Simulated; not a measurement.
**Zr$_{2}$Ga: do energies and stresses tell the same story?**

The calculation used an electronic-structure code, DFT PBE, scalar-relativistic, plane waves, PAW.

Plane waves to 420 eV, a k mesh through Γ of 8×8×8 on the computed 6-atom cell and Gaussian smearing (0.10 eV); no spin polarisation.

Relaxed cell: I4/mcm, a = 6.717 Å, b = 6.717 Å, c = 5.447 Å, α = 90.00°, β = 90.00°, γ = 90.00°, 6 atoms in the primitive cell. Whether it is the stable form of this composition wasn't checked.

Energies at zero smearing and pressures from the stress tensor, at volumes with shape and atoms relaxed:
```json
{"V (Å³/atom)": "18.021", "E − E(first) (meV/atom)": "0.00", "P (GPa)": "17.38"}
{"V (Å³/atom)": "18.635", "E − E(first) (meV/atom)": "-56.19", "P (GPa)": "12.06"}
{"V (Å³/atom)": "19.250", "E − E(first) (meV/atom)": "-93.32", "P (GPa)": "7.44"}
{"V (Å³/atom)": "19.864", "E − E(first) (meV/atom)": "-113.88", "P (GPa)": "3.44"}
{"V (Å³/atom)": "20.478", "E − E(first) (meV/atom)": "-120.14", "P (GPa)": "-0.01"}
{"V (Å³/atom)": "21.093", "E − E(first) (meV/atom)": "-114.05", "P (GPa)": "-3.00"}
{"V (Å³/atom)": "21.707", "E − E(first) (meV/atom)": "-97.31", "P (GPa)": "-5.58"}
{"V (Å³/atom)": "22.526", "E − E(first) (meV/atom)": "-60.93", "P (GPa)": "-8.48"}
```

Task: Check P = −dE/dV between neighbouring volumes, and get the bulk modulus from the pressures alone.

Result: With 1 eV/Å³ = 160.2 GPa:
```json
{"middle V (Å³/atom)": "18.328", "−ΔE/ΔV (GPa)": "14.655", "mean P (GPa)": "14.723"}
{"middle V (Å³/atom)": "18.942", "−ΔE/ΔV (GPa)": "9.681", "mean P (GPa)": "9.753"}
{"middle V (Å³/atom)": "19.557", "−ΔE/ΔV (GPa)": "5.364", "mean P (GPa)": "5.444"}
{"middle V (Å³/atom)": "20.171", "−ΔE/ΔV (GPa)": "1.631", "mean P (GPa)": "1.716"}
{"middle V (Å³/atom)": "20.785", "−ΔE/ΔV (GPa)": "-1.589", "mean P (GPa)": "-1.505"}
{"middle V (Å³/atom)": "21.400", "−ΔE/ΔV (GPa)": "-4.364", "mean P (GPa)": "-4.288"}
{"middle V (Å³/atom)": "22.116", "−ΔE/ΔV (GPa)": "-7.116", "mean P (GPa)": "-7.028"}
```

The two differ by 0.09 GPa at most. The mean of two end pressures misses the average over a step by about ΔV² P″/12, up to 0.06 GPa here; with that taken off 0.05 GPa remains. The stress is the derivative of the free energy, not of the energy at zero smearing, and with free energies 0.00 GPa remains. Around V = 20.478 Å³/atom, the two neighbours give B = −V ΔP/ΔV = 20.478 × 6.44 / 1.229 = 107.4 GPa, against B0 = 107.2 GPa from the Birch–Murnaghan fit of the energies.

Wall-clock times with 6 atoms in the input, where recorded: PBE fixed-volume relaxation (7 runs), 67 to 86 s each on one thread (processor not recorded); PBE cell relaxation, 83 s on one thread of Intel Xeon Platinum 8488C (Sapphire Rapids); PBE single point, 92 s on one thread of Intel Xeon Platinum 8488C (Sapphire Rapids). Launch command of the longest: `dft run input.yaml --threads 1 --pin off --max-ram 2560MiB --backend cpu --events-out ev --progress --plain --runs-dir out`. The times give a sense of scale, and aren't a controlled comparison. Some hosts were shared with other jobs. The program was a development build.
